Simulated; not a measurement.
Runs of the program on Ca2CuBr2O2. Symmetry: I4/mmm, No. 139, tetragonal system. Conventional cell: a = 3.875 Å, b = 3.875 Å, c = 17.264 Å, α = 90.00°, β = 90.00°, γ = 90.00°. Br (site symmetry 4mm) has 1 Cu at 2.95 Å and 4 Ca at 3.07 Å as nearest neighbours. Cu (site symmetry 4/mmm) has 4 O at 1.94 Å as nearest neighbours. Ca (site symmetry 4mm) has 4 O at 2.49 Å as nearest neighbours. Around O (site symmetry mmm) lie 2 Cu at 1.94 Å.

| task | level | potentials or basis | spin | U | cell | k mesh | cutoff (eV) | smearing | double counting | hubbard projectors | points for each segment of the path | other keys | gap on the mesh (eV) | pressure (GPa) | largest force (eV/Å) |
| --- | --- | --- | --- | --- | --- | --- | --- | --- | --- | --- | --- | --- | --- | --- | --- |
| ladder of functionals | LDA+U | built-in PAW | SOC, no magnetisation | Cu d U = 5.0 eV | as given | 10 × 10 × 10 | 420 | cold 0.1 eV | fll | ortho-atomic (the default) | - | hamiltonian.hubbard = {"sites": [{"species": "Cu", "l": "d", "u_eff":  | none | -4.9 | (b) |
| ladder of functionals | BLYP | built-in PAW | off | - | as given | 10 × 10 × 10 | 420 | tetrahedron | - | - | - | - | none | 4.5 | 0.26 |
| density of states | PBE+D4+U | built-in PAW | SOC, no magnetisation | Cu d U = 6.2 eV | atoms moved at random, drawn with an rms of 0.15 Å | 6 × 6 × 7 | 420 | fermi-dirac 0.05 eV | fll (the default) | all-electron-atomic | - | - | none | 1.7 | 3.61 |
| band structure | r2SCAN | SPMS NC | off | - | as given | 10 × 10 × 10 | 1034 | methfessel-paxton 0.15 eV | - | - | 10 | scf.mixing.preconditioner = kerker_dos | none | (a) | 0.14 |

Problem. Estimate the missing entries.

Solution. (a) -0.6; (b) 0.41.

Caveats: U without spin polarisation on a metal has little footing (some runs); the PAW data sets come from PBE, with cores solved anew for the run's functional, which leaves a small shift of forces and pressure (some runs); an odd number of electrons without spin polarisation forces a metal (some runs); a magnetic or distorted state may lie lower (some runs); semilocal functionals often make such compounds metallic where correlation or magnetic order opens a gap, which also shifts bond lengths (some runs); with tetrahedron occupations forces and stress needn't match the slope of the energy (some runs); pairwise dispersion overbinds metals, which lowers pressure and volume (some runs).

A k mesh can miss the band edges, and rows without SOC leave out spin-orbit coupling on Br.

A gap of «none» marks a metal or a gap under the smearing width.

Timing: 4 timed runs behind this (inputs of 7 atoms) needed 12 s to 4.3 min of wall time each, on 4 threads of Intel Xeon Platinum 8375C (Ice Lake). For example: r2SCAN band structure, 89 s. Launch command: `dft run input.yaml --threads 4 --pin off --max-ram 10240MiB --backend cpu --events-out ev --progress --plain --runs-dir out`. The hosts were shared, and the program was a development build.
